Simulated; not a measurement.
A crystal relaxed with r2SCAN in a PAW code has space group Fd-3m:1 (No. 227) and a = 9.088 Å.

| atom | site | x | y | z |
| --- | --- | --- | --- | --- |
| Na | 16c | 0.6250 | 0.8750 | 0.3750 |
| W | 8b | 0.2500 | 0.7500 | 0.2500 |
| Xx | 32e | 0.8633 | 0.1367 | 0.1367 |

With r2SCAN the valence top lies at Γ and the conduction bottom at Γ–X (0.67 of the way from Γ), 5.71 eV higher; the smallest vertical gap, at Γ, is 5.74 eV. A second conduction valley, at Γ, lies only 33 meV higher, so their order isn't settled. HSE06 gives a direct gap of 6.75 eV at Γ. Meshes: r2SCAN 6×6×6, HSE06 4×4×4. r2SCAN's ε∞ is 2.7 in all directions.

Problem. Which element is Xx?
A. Te
B. S
C. Se
D. O

Solution. D. Xx is O: Na2WO4 (Fd-3m) from a database of computed structures. Around Na lie 6 O at 2.38 Å; around W lie 4 O at 1.78 Å; around O lie 1 W at 1.78 Å and 3 Na at 2.38 Å.

(Simulation; spin polarisation is off.)

Spin-orbit coupling is left out, which matters wherever the heavy atoms make up the band edges.

The meshes of the hybrids are coarse, so their gaps aren't converged to the digits shown.

For a response run the program warns that the ground state's bands aren't all converged, so ε∞ carries an extra error.

Timing: 7 timed runs behind this (inputs of 14 atoms) took 3.7 to 68 s of wall time each (median 7.6 s), on one NVIDIA H100 GPU, with 2 threads of AMD EPYC 7R13 (Zen 3). For example: r2SCAN single point, 4.2 s; r2SCAN relaxation, 4.9 s; HSE06 single point, 68 s. The times give a sense of scale, and aren't a controlled comparison. The hosts were shared, so the times are rough. The program was a development build.
